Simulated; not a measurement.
The calculation used DFT PBE, scalar-relativistic, plane waves, PAW, and for the lanthanide a 4f-in-core norm-conserving potential. All cells share a 690 eV cutoff and Γ-centred k meshes spaced at most about 0.3 Å⁻¹ (about 0.25 or finer for metals, 2π included). No spin polarisation.

Temperature and zero-point effects are left out.

Two relaxed structures of Ho2Te3:

A.

```cif
data_structure
_symmetry_space_group_name_H-M 'P-62m'
_symmetry_Int_Tables_number 189
_cell_length_a 7.4002
_cell_length_b 7.4002
_cell_length_c 3.9216
_cell_angle_alpha 90.000
_cell_angle_beta 90.000
_cell_angle_gamma 120.000
_cell_volume 185.99
loop_
_atom_site_label
_atom_site_type_symbol
_atom_site_symmetry_multiplicity
_atom_site_Wyckoff_symbol
_atom_site_fract_x
_atom_site_fract_y
_atom_site_fract_z
_atom_site_occupancy
Ho1 Ho 2 d 0.66667 0.33333 0.50000 1
Te1 Te 3 f 0.63982 0.00000 0.00000 1
```

B.

```cif
data_structure
_symmetry_space_group_name_H-M 'P-4m2'
_symmetry_Int_Tables_number 115
_cell_length_a 4.2184
_cell_length_b 4.2184
_cell_length_c 8.7405
_cell_angle_alpha 90.000
_cell_angle_beta 90.000
_cell_angle_gamma 90.000
_cell_volume 155.53
loop_
_atom_site_label
_atom_site_type_symbol
_atom_site_symmetry_multiplicity
_atom_site_Wyckoff_symbol
_atom_site_fract_x
_atom_site_fract_y
_atom_site_fract_z
_atom_site_occupancy
Ho1 Ho 2 g 0.50000 0.00000 0.26013 1
Te1 Te 2 g 0.00000 0.50000 0.36968 1
Te2 Te 1 b 0.50000 0.50000 0.00000 1
```

Question: Which is lower in energy, and by how much?

Answer: B is lower, by 93 meV/atom. A has space group P-62m (No. 189), 37.2 Å³/atom and a gap of 0.75 eV on its mesh; B has space group P-4m2 (No. 115), 31.1 Å³/atom and no gap. Counting Te atoms around Ho (those within 1.25 times the shortest such distance or 1.15 times the sum of covalent radii, 1.27 where that leaves under three), A has Ho 6 and B has Ho 7. The denser one is the lower, and pressure would at first widen the difference. In A, Ho has 6 Te at 3.08 Å; around Te lie 4 Ho at 3.08 Å. In B, Ho is surrounded by 7 Te at 3.10–3.24 Å; around Te on a site of symmetry 2mm lie 5 Ho at 3.13–3.24 Å; around Te on a site of symmetry -4m2 lie 4 Ho at 3.10 Å. Origin: A, invented, then shaken at random and relaxed again; B, invented. The lowest form computed isn't among them: it has space group Fddd (No. 70), 34.8 Å³/atom, is reached from a Materials Project cell and lies 48 meV/atom below the best shown.

These runs have no spin–orbit coupling, which can matter for Te. Kohn–Sham gaps at this level usually fall short of measured ones. The missing spin–orbit coupling can work the other way here. Cells relaxed within their symmetry can be saddle points. Some types were kept out of the candidates beforehand, so the set may lack a known form.

The lanthanide is trivalent by construction, without f bands, f moments or other valences.
